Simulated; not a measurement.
**AlGaAs2: an axial (c/a) deformation path**

Aim: for AlGaAs2, look for other minima along an axial (c/a) path.

Program: an electronic-structure code. Level of theory: DFT PBEsol, scalar-relativistic, plane waves, PAW. These are calculated values, not measurements.

## (1) The starting structure

The structure is trigonal, space group R3m (No. 160). The conventional cell has a = 4.011 Å, b = 4.011 Å, c = 19.638 Å, α = 90.00°, β = 90.00°, γ = 120.00°. Al (site symmetry 3m) is surrounded by 4 As at 2.45 to 2.46 Å. Ga (site symmetry 3m) has 4 As at 2.46 Å in its first shell of neighbours. As (site symmetry 3m) has 1 Al at 2.46 Å and 3 Ga at 2.46 Å in its first shell of neighbours. As (site symmetry 3m) is surrounded by 3 Al at 2.45 Å and 1 Ga at 2.46 Å.

Coordinates:

```cif
data_structure
_symmetry_space_group_name_H-M 'P 1'
_symmetry_Int_Tables_number 1
_cell_length_a 6.9435
_cell_length_b 6.9435
_cell_length_c 6.9435
_cell_angle_alpha 33.579
_cell_angle_beta 33.579
_cell_angle_gamma 33.579
_cell_volume 91.22
loop_
_atom_site_label
_atom_site_type_symbol
_atom_site_fract_x
_atom_site_fract_y
_atom_site_fract_z
_atom_site_occupancy
Al1 Al 0.99976 0.99976 0.99976 1
Ga1 Ga 0.50013 0.50013 0.50013 1
As1 As 0.12484 0.12484 0.12484 1
As2 As 0.62527 0.62527 0.62527 1
```

It goes back to an entry of the Materials Project, which need not be the stable form.

No relaxation comes first: the listed cell is the starting point.

## (2) Zero of energy

The reference gives a free energy of -13895.2903 eV, pressure -0.13 GPa, largest force 0.039 eV/Å and gap on the mesh 0.81 eV. It was computed beforehand with the settings of the runs below.

## (3) Next: an axial (c/a) deformation path

At fixed volume and fractional coordinates, lengths along (0.000, 0.000, 1.000) are scaled against those across it; ρ is that ratio over its starting value.

## (4) Point ρ = 0.850

input.yaml reads:

```yaml
crystal:
  lattice:
    - [2.1173109736, 1.2224300605, 5.8737286245]
    - [-2.1173109736, 1.2224300605, 5.8737286245]
    - [0.0, -2.4448601211, 5.8737286245]
  atoms:
    - { symbol: Al, position: [0.99975888, 0.99975888, 0.99975888] }
    - { symbol: Ga, position: [0.50012895, 0.50012895, 0.50012895] }
    - { symbol: As, position: [0.12484424, 0.12484424, 0.12484424] }
    - { symbol: As, position: [0.62526893, 0.62526893, 0.62526893] }
basis:
  ecutwfc: 420
kpoints:
  mp_grid: { grid: [12, 12, 12] }
hamiltonian:
  xc: pbesol
scf:
  occupations: { method: gaussian, width: 0.05 }
output:
  forces: true
  stress: true
  eigenvalues: true
```

Command:

```bash
$ dft run input.yaml --threads 1 --pin off --max-ram 2560MiB --backend cpu --events-out ev --progress --plain --runs-dir out
```

The log of the run, cut to the lines that bear on the results:

```text
Warning: RAYON_NUM_THREADS=1 ignored (pool sized by the plan → 1); use --threads N
[...]
Pseudopotentials: kind: paw
Pseudopotential: Al, paw, valence charge 3, recommended cutoff 420 eV (normal), Al.paw
Pseudopotential: Ga, paw, valence charge 13, recommended cutoff 420 eV (normal), Ga.paw
Pseudopotential: As, paw, valence charge 15, recommended cutoff 420 eV (normal), As.paw
Functional definition: PBEsol
[...]
Crystal: 4 atoms, lattice volume = 91.217 Å³
Basis set: ecut = 420 eV, 1783 PW (Γ), FFT grids on a1−a3, a2−a3, a3, exchange–correlation on 60×60×90 points (8 copies of the dense FFT grid, shifted against one another)
Bands: 28, of which v1, the nominal top of the filled ones, is band 23 counted from 1 (22 counted from 0)
Symmetry: 6 space group operations
Space group: R3m (ITA 160), of the structure as read, at distance tolerance 4.5e-5 Å
k-points: 189 of 1728 (time reversal used)
[...]
SCF iter   1: F=—  HF=-13894.422563 eV  |F-HF|=—  |Δ(HF+E_count)|=         —  Δρ=2.38e-3  dr2=8.03e-3  ethr=1.77e-3  ⟨swp⟩=6.2  Hψ=24250  notcnv=0
[...]
SCF iter   7: F=-13894.419614 eV  HF=-13894.419614 eV  |F-HF|=6.39e-9  |Δ(HF+E_count)|=   3.42e-7  Δρ=3.77e-6  dr2=1.69e-8  ethr=2.17e-10  ⟨swp⟩=8.0  Hψ=24259  notcnv=0
[...]
SCF converged after 7 iterations
Free energy (F): -13894.419614 eV
[...]
E sigma→0 (E₀):  -13894.419607 eV
Entropy (-TS):   -0.000013 eV (-0.003 meV/atom)
Fermi energy:    7.141704 eV
[...]
--- Forces (eV/Å), atoms counted from 1 ---
  atom   1  Al     0.00000000     0.00000000    -2.49591282
  atom   2  Ga     0.00000000     0.00000000    -2.39659924
  atom   3  As     0.00000000    -0.00000000     2.40986041
  atom   4  As     0.00000000    -0.00000000     2.48266098
[...]
--- Stress (GPa, compression-positive) ---
       -6.885602       0.000000       0.000000
        0.000000      -6.885602      -0.000000
        0.000000      -0.000000      23.378231
  P = ⅓ Tr σ = 3.2023 GPa (32.023 kbar)
--- Band table (eV; the first three rows and the last of 189) ---
[...]
```

Wall time 15 s (1 thread of AMD EPYC 9R45 (Zen 5), shared host); peak memory 0.68 GiB.

## (5) Point ρ = 1.200

Changes to input.yaml since step 4:

```diff
@@ -2,5 +2,5 @@
   lattice:
-    - [2.1173109736, 1.2224300605, 5.8737286245]
-    - [-2.1173109736, 1.2224300605, 5.8737286245]
-    - [0.0, -2.4448601211, 5.8737286245]
+    - [1.8873996707, 1.0896907079, 7.3918887916]
+    - [-1.8873996707, 1.0896907079, 7.3918887916]
+    - [0.0, -2.1793814159, 7.3918887916]
   atoms:
```

Command:

```bash
$ dft run input.yaml --threads 1 --pin off --max-ram 2560MiB --backend cpu --events-out ev --progress --plain --runs-dir out
```

The log of the run, cut to the lines that bear on the results:

```text
[...]
SCF converged after 7 iterations
Free energy (F): -13894.496776 eV
[...]
E sigma→0 (E₀):  -13894.496742 eV
Entropy (-TS):   -0.000069 eV (-0.017 meV/atom)
Fermi energy:    7.462971 eV
[...]
--- Forces (eV/Å), atoms counted from 1 ---
  atom   1  Al     0.00000000    -0.00000000     0.79037094
  atom   2  Ga     0.00000000    -0.00000000     0.65078640
  atom   3  As     0.00000000     0.00000000    -0.59939529
  atom   4  As     0.00000000     0.00000000    -0.84178739
[...]
--- Stress (GPa, compression-positive) ---
       10.197713       0.000000       0.000000
        0.000000      10.197713       0.000000
        0.000000       0.000000     -10.898242
  P = ⅓ Tr σ = 3.1657 GPa (31.657 kbar)
--- Band table (eV; the first three rows and the last of 189) ---
[...]
```

It took 13 s on 1 thread of AMD EPYC 9R45 (Zen 5), shared host; peak memory 0.68 GiB.

## (6) ρ = 0.920

Changes to input.yaml since step 5:

```diff
@@ -2,5 +2,5 @@
   lattice:
-    - [1.8873996707, 1.0896907079, 7.3918887916]
-    - [-1.8873996707, 1.0896907079, 7.3918887916]
-    - [0.0, -2.1793814159, 7.3918887916]
+    - [2.0621884392, 1.1906050505, 6.1919362827]
+    - [-2.0621884392, 1.1906050505, 6.1919362827]
+    - [0.0, -2.381210101, 6.1919362827]
   atoms:
```

Command:

```bash
$ dft run input.yaml --threads 1 --pin off --max-ram 2560MiB --backend cpu --events-out ev --progress --plain --runs-dir out
```

The log of the run, cut to the lines that bear on the results:

```text
Warning: RAYON_NUM_THREADS=1 ignored (pool sized by the plan → 1); use --threads N
[...]
[... 5 set-up lines as earlier in the session ...]
[...]
Crystal: 4 atoms, lattice volume = 91.217 Å³
Basis set: ecut = 420 eV, 1755 PW (Γ), FFT grids on a1−a3, a2−a3, a3, exchange–correlation on 60×60×90 points (8 copies of the dense FFT grid, shifted against one another)
Bands: 28, of which v1, the nominal top of the filled ones, is band 23 counted from 1 (22 counted from 0)
[... 2 set-up lines as earlier in the session ...]
k-points: 189 of 1728 (time reversal used)
[...]
SCF iter   1: F=—  HF=-13895.081627 eV  |F-HF|=—  |Δ(HF+E_count)|=         —  Δρ=2.81e-3  dr2=1.34e-2  ethr=1.77e-3  ⟨swp⟩=6.3  Hψ=23247  notcnv=0
[...]
SCF iter   7: F=-13895.076274 eV  HF=-13895.076274 eV  |F-HF|=2.29e-8  |Δ(HF+E_count)|=   3.75e-7  Δρ=5.35e-6  dr2=2.56e-8  ethr=2.17e-10  ⟨swp⟩=8.4  Hψ=24448  notcnv=0
[...]
SCF converged after 7 iterations
Free energy (F): -13895.076274 eV
[...]
E sigma→0 (E₀):  -13895.076274 eV
Fermi energy:    7.347376 eV
[...]
--- Forces (eV/Å), atoms counted from 1 ---
  atom   1  Al     0.00000000    -0.00000000    -1.00376033
  atom   2  Ga     0.00000000    -0.00000000    -0.93017395
  atom   3  As    -0.00000000     0.00000000     0.96291594
  atom   4  As     0.00000000     0.00000000     0.97100437
[...]
--- Stress (GPa, compression-positive) ---
       -3.964031       0.000000       0.000000
        0.000000      -3.964031       0.000000
        0.000000       0.000000      10.022308
  P = ⅓ Tr σ = 0.6981 GPa (6.981 kbar)
--- Band table (eV; the first three rows and the last of 189) ---
[...]
```

Wall time 15 s (1 thread of AMD EPYC 9R45 (Zen 5), shared host); peak memory 0.68 GiB.

## (7) ρ = 1.100

Changes to input.yaml since step 6:

```diff
@@ -2,5 +2,5 @@
   lattice:
-    - [2.0621884392, 1.1906050505, 6.1919362827]
-    - [-2.0621884392, 1.1906050505, 6.1919362827]
-    - [0.0, -2.381210101, 6.1919362827]
+    - [1.9429430088, 1.1217586692, 6.9753025642]
+    - [-1.9429430088, 1.1217586692, 6.9753025642]
+    - [0.0, -2.2435173384, 6.9753025641]
   atoms:
```

Command:

```bash
$ dft run input.yaml --threads 1 --pin off --max-ram 2560MiB --backend cpu --events-out ev --progress --plain --runs-dir out
```

The log of the run, cut to the lines that bear on the results:

```text
[...]
SCF converged after 7 iterations
Free energy (F): -13895.056696 eV
[...]
E sigma→0 (E₀):  -13895.056696 eV
Fermi energy:    7.538464 eV
[...]
--- Forces (eV/Å), atoms counted from 1 ---
  atom   1  Al    -0.00000000    -0.00000000     0.58787266
  atom   2  Ga    -0.00000000    -0.00000000     0.52344153
  atom   3  As     0.00000000     0.00000000    -0.47076030
  atom   4  As     0.00000000     0.00000000    -0.64057623
[...]
--- Stress (GPa, compression-positive) ---
        4.972157       0.000000       0.000000
        0.000000       4.972157       0.000000
        0.000000       0.000000      -7.438312
  P = ⅓ Tr σ = 0.8353 GPa (8.353 kbar)
--- Band table (eV; the first three rows and the last of 189) ---
  k-point 0: bands = ["-27.8201", "-27.8201", "-27.8105", "-27.8061", "-27.8061", "-27.6149", "-27.6040", "-27.6040", "-27.5774", "-27.5774", "-7.5479", "-7.5163", "-7.5163", "-7.4435", "-7.4435", "-5.2523", "-4.0168", "1.0404", "6.4712", "6.4712", "6.6853", "7.2201", "7.2201", "7.8539", [...]
[...]
```

Run time: 16 s. Hardware: 1 thread of AMD EPYC 9R45 (Zen 5), shared host; peak memory 0.68 GiB.

## (8) Point ρ = 0.960

Changes to input.yaml since step 7:

```diff
@@ -2,5 +2,5 @@
   lattice:
-    - [1.9429430088, 1.1217586692, 6.9753025642]
-    - [-1.9429430088, 1.1217586692, 6.9753025642]
-    - [0.0, -2.2435173384, 6.9753025641]
+    - [2.0331396622, 1.1738337313, 6.370136655]
+    - [-2.0331396622, 1.1738337313, 6.370136655]
+    - [0.0, -2.3476674626, 6.370136655]
   atoms:
```

Command:

```bash
$ dft run input.yaml --threads 1 --pin off --max-ram 2560MiB --backend cpu --events-out ev --progress --plain --runs-dir out
```

The log of the run, cut to the lines that bear on the results:

```text
Warning: RAYON_NUM_THREADS=1 ignored (pool sized by the plan → 1); use --threads N
[...]
[... 5 set-up lines as earlier in the session ...]
[...]
Crystal: 4 atoms, lattice volume = 91.217 Å³
Basis set: ecut = 420 eV, 1773 PW (Γ), FFT grids on a1−a3, a2−a3, a3, exchange–correlation on 60×60×96 points (8 copies of the dense FFT grid, shifted against one another)
Bands: 28, of which v1, the nominal top of the filled ones, is band 23 counted from 1 (22 counted from 0)
[... 2 set-up lines as earlier in the session ...]
k-points: 189 of 1728 (time reversal used)
[...]
SCF iter   1: F=—  HF=-13895.246319 eV  |F-HF|=—  |Δ(HF+E_count)|=         —  Δρ=3.00e-3  dr2=1.55e-2  ethr=1.77e-3  ⟨swp⟩=6.2  Hψ=23224  notcnv=0
[...]
SCF iter   7: F=-13895.240526 eV  HF=-13895.240526 eV  |F-HF|=1.98e-8  |Δ(HF+E_count)|=   4.32e-7  Δρ=5.59e-6  dr2=2.73e-8  ethr=2.17e-10  ⟨swp⟩=5.6  Hψ=22439  notcnv=0
[...]
SCF converged after 7 iterations
Free energy (F): -13895.240526 eV
[...]
E sigma→0 (E₀):  -13895.240526 eV
Fermi energy:    7.427878 eV
[...]
--- Forces (eV/Å), atoms counted from 1 ---
  atom   1  Al    -0.00000000     0.00000000    -0.43286361
  atom   2  Ga    -0.00000000     0.00000000    -0.38531567
  atom   3  As     0.00000000    -0.00000000     0.42547722
  atom   4  As     0.00000000    -0.00000000     0.39268900
[...]
--- Stress (GPa, compression-positive) ---
       -2.101576       0.000000       0.000000
        0.000000      -2.101576      -0.000000
        0.000000       0.000000       4.388100
  P = ⅓ Tr σ = 0.0616 GPa (0.616 kbar)
--- Band table (eV; the first three rows and the last of 189) ---
[... band rows left out ...]
[...]
```

Run time: 13 s. Hardware: 1 thread of AMD EPYC 9R45 (Zen 5), shared host; peak memory 0.69 GiB.

## (9) ρ = 1.050

Changes to input.yaml since step 8:

```diff
@@ -2,5 +2,5 @@
   lattice:
-    - [2.0331396622, 1.1738337313, 6.370136655]
-    - [-2.0331396622, 1.1738337313, 6.370136655]
-    - [0.0, -2.3476674626, 6.370136655]
+    - [1.9733063977, 1.1392889799, 6.7622952157]
+    - [-1.9733063977, 1.1392889799, 6.7622952157]
+    - [0.0, -2.2785779598, 6.7622952157]
   atoms:
```

Command:

```bash
$ dft run input.yaml --threads 1 --pin off --max-ram 2560MiB --backend cpu --events-out ev --progress --plain --runs-dir out
```

The log of the run, cut to the lines that bear on the results:

```text
[...]
SCF converged after 7 iterations
Free energy (F): -13895.226931 eV
[...]
E sigma→0 (E₀):  -13895.226931 eV
Fermi energy:    7.545829 eV
[...]
--- Forces (eV/Å), atoms counted from 1 ---
  atom   1  Al     0.00000000    -0.00000000     0.35521671
  atom   2  Ga     0.00000000     0.00000000     0.33213724
  atom   3  As     0.00000000    -0.00000000    -0.28171669
  atom   4  As    -0.00000000    -0.00000000    -0.40565135
[...]
--- Stress (GPa, compression-positive) ---
        2.382395       0.000000       0.000000
        0.000000       2.382395       0.000000
        0.000000       0.000000      -4.363248
  P = ⅓ Tr σ = 0.1338 GPa (1.338 kbar)
--- Band table (eV; the first three rows and the last of 189) ---
  k-point 0: bands = ["-27.8141", "-27.8141", "-27.7975", "-27.7952", "-27.7952", "-27.6356", "-27.6244", "-27.6244", "-27.6026", "-27.6026", "-7.5370", "-7.4999", "-7.4999", "-7.4306", "-7.4306", "-5.2287", "-3.8218", "1.0058", "6.2728", "6.2728", "6.8967", "7.1380", "7.1380", "7.9515", [...]
[...]
```

Wall time 16 s (1 thread of AMD EPYC 9R45 (Zen 5), shared host); peak memory 0.69 GiB.

## (10) ρ = 0.800

Changes to input.yaml since step 9:

```diff
@@ -2,5 +2,5 @@
   lattice:
-    - [1.9733063977, 1.1392889799, 6.7622952157]
-    - [-1.9733063977, 1.1392889799, 6.7622952157]
-    - [0.0, -2.2785779598, 6.7622952157]
+    - [2.1605332844, 1.2473844733, 5.6410669194]
+    - [-2.1605332844, 1.2473844733, 5.6410669194]
+    - [0.0, -2.4947689467, 5.6410669194]
   atoms:
```

Command:

```bash
$ dft run input.yaml --threads 1 --pin off --max-ram 2560MiB --backend cpu --events-out ev --progress --plain --runs-dir out
```

The log of the run, cut to the lines that bear on the results:

```text
Warning: RAYON_NUM_THREADS=1 ignored (pool sized by the plan → 1); use --threads N
[...]
[... 5 set-up lines as earlier in the session ...]
[...]
Crystal: 4 atoms, lattice volume = 91.217 Å³
Basis set: ecut = 420 eV, 1783 PW (Γ), FFT grids on a1−a3, a2−a3, a3, exchange–correlation on 60×60×90 points (8 copies of the dense FFT grid, shifted against one another)
Bands: 28, of which v1, the nominal top of the filled ones, is band 23 counted from 1 (22 counted from 0)
[... 2 set-up lines as earlier in the session ...]
k-points: 189 of 1728 (time reversal used)
[...]
SCF iter   1: F=—  HF=-13893.559803 eV  |F-HF|=—  |Δ(HF+E_count)|=         —  Δρ=1.98e-3  dr2=4.58e-3  ethr=1.77e-3  ⟨swp⟩=6.3  Hψ=24369  notcnv=0
[...]
SCF iter   7: F=-13893.558005 eV  HF=-13893.558005 eV  |F-HF|=2.36e-8  |Δ(HF+E_count)|=   2.19e-7  Δρ=3.50e-6  dr2=1.80e-8  ethr=2.17e-10  ⟨swp⟩=7.8  Hψ=23604  notcnv=0
[...]
SCF converged after 7 iterations
Free energy (F): -13893.558005 eV
[...]
E sigma→0 (E₀):  -13893.557986 eV
Entropy (-TS):   -0.000037 eV (-0.009 meV/atom)
Fermi energy:    7.043117 eV
[...]
--- Forces (eV/Å), atoms counted from 1 ---
  atom   1  Al     0.00000000     0.00000000    -4.10081393
  atom   2  Ga    -0.00000000     0.00000000    -4.01032954
  atom   3  As     0.00000000    -0.00000000     3.99623585
  atom   4  As     0.00000000    -0.00000000     4.11491649
[...]
--- Stress (GPa, compression-positive) ---
       -8.575418       0.000000       0.000000
        0.000000      -8.575418      -0.000000
        0.000000      -0.000000      36.385386
  P = ⅓ Tr σ = 6.4115 GPa (64.115 kbar)
--- Band table (eV; the first three rows and the last of 189) ---
[...]
```

Run time: 13 s. Hardware: 1 thread of AMD EPYC 9R45 (Zen 5), shared host; peak memory 0.67 GiB.

## (11) Point ρ = 1.300

Changes to input.yaml since step 10:

```diff
@@ -2,5 +2,5 @@
   lattice:
-    - [2.1605332844, 1.2473844733, 5.6410669194]
-    - [-2.1605332844, 1.2473844733, 5.6410669194]
-    - [0.0, -2.4947689467, 5.6410669194]
+    - [1.8377080011, 1.0610012091, 7.7970471766]
+    - [-1.8377080011, 1.0610012091, 7.7970471766]
+    - [0.0, -2.1220024182, 7.7970471766]
   atoms:
```

Command:

```bash
$ dft run input.yaml --threads 1 --pin off --max-ram 2560MiB --backend cpu --events-out ev --progress --plain --runs-dir out
```

The log of the run, cut to the lines that bear on the results:

```text
[...]
SCF converged after 7 iterations
Free energy (F): -13893.765024 eV
[...]
E sigma→0 (E₀):  -13893.764760 eV
Entropy (-TS):   -0.000528 eV (-0.132 meV/atom)
Fermi energy:    7.530010 eV
[...]
--- Forces (eV/Å), atoms counted from 1 ---
  atom   1  Al     0.00000000    -0.00000000     0.81610166
  atom   2  Ga     0.00000000    -0.00000000     0.70727519
  atom   3  As     0.00000000     0.00000000    -0.64591500
  atom   4  As    -0.00000000     0.00000000    -0.87743882
[...]
--- Stress (GPa, compression-positive) ---
       14.969868       0.000000       0.000000
        0.000000      14.969868       0.000000
        0.000000       0.000000     -11.490556
  P = ⅓ Tr σ = 6.1497 GPa (61.497 kbar)
--- Band table (eV; the first three rows and the last of 189) ---
[...]
```

It took 16 s on 1 thread of AMD EPYC 9R45 (Zen 5), shared host; peak memory 0.69 GiB.

## (12) Results of the scan

All points in order; energies are free energies above the reference cell:

| ρ | ΔE (meV/atom) | pressure (GPa) | gap on the mesh (eV) | space group |
| --- | --- | --- | --- | --- |
| 0.800 | 433.1 | 6.4 | 0.10 | R3m |
| 0.850 | 217.7 | 3.2 | 0.10 | R3m |
| 0.920 | 53.5 | 0.7 | 0.38 | R3m |
| 0.960 | 12.4 | 0.1 | 0.61 | R3m |
| 1.000 | 0.0 | -0.1 | 0.81 | R3m |
| 1.050 | 15.8 | 0.1 | 0.81 | R3m |
| 1.100 | 58.4 | 0.8 | 0.63 | R3m |
| 1.200 | 198.4 | 3.2 | 0.00 | R3m |
| 1.300 | 381.3 | 6.1 | 0.00 | R3m |

Where the gap reads zero, the mesh chosen for the insulator is on the coarse side.

## (13) Summary of results

| quantity | value |
| --- | --- |
| highest point | 433.1 meV/atom at ρ = 0.800 |

The undisturbed cell stays the lowest of the sampled points. No sampled point inside the path is a dip, apart from those named. The gap on the mesh, 0.81 eV at the start, reads zero at ρ = 1.200.
